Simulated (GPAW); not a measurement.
Crystal: Sn2Ir.

```
CELL_PARAMETERS angstrom
0.00000 3.16900 3.16900
3.16900 0.00000 3.16900
3.16900 3.16900 0.00000
ATOMIC_POSITIONS crystal
Ir 0.00000 0.00000 0.00000
Sn 0.75000 0.75000 0.75000
Sn 0.25000 0.25000 0.25000
```

```yaml
Program: GPAW 26.7.0
Task: single point
Functional: PBE
Potentials_or_basis: GPAW PAW data sets (gpaw-data 1.2.1)
Cutoff: 600 eV
Basis: pw
k_mesh: 7 × 7 × 7
Occupations: fermi-dirac, width 0.05 eV
Spin: no spin polarisation
```

On this cell: pressure 4.6 GPa; largest force zero by symmetry; band gap on the k mesh none (metal or under the smearing width).

The same run follows on a disturbed copy (atoms moved at random, drawn with an rms of 0.05 Å):

```
CELL_PARAMETERS angstrom
0.00000 3.16900 3.16900
3.16900 0.00000 3.16900
3.16900 3.16900 0.00000
ATOMIC_POSITIONS crystal
Ir 0.98567 0.01274 0.99549
Sn 0.75928 0.74769 0.73620
Sn 0.24717 0.25754 0.24594
```

Question: What does the disturbed cell give?

Answer: The energy (extrapolated to zero smearing) moves by +10.3 meV/atom; pressure 4.9 GPa; largest force 0.584 eV/Å; band gap on the k mesh none (metal or under the smearing width).

Forces in eV/Å, atoms in the order of the input:
```
Ir  -0.408  0.347  0.162
Sn   0.544 -0.195 -0.084
Sn  -0.135 -0.152 -0.078
```

Stress tensor (GPa, compression positive):
```
 5.00 -0.08  0.03
-0.08  4.81 -1.04
 0.03 -1.04  4.85
```

Time and hardware: of two timed runs behind this (PBE single point; inputs of 3 atoms), the shorter took 36 s of wall time and the longer 4.6 min, on one thread of Arm Neoverse V2. The hosts were shared with other jobs, which can slow a run.
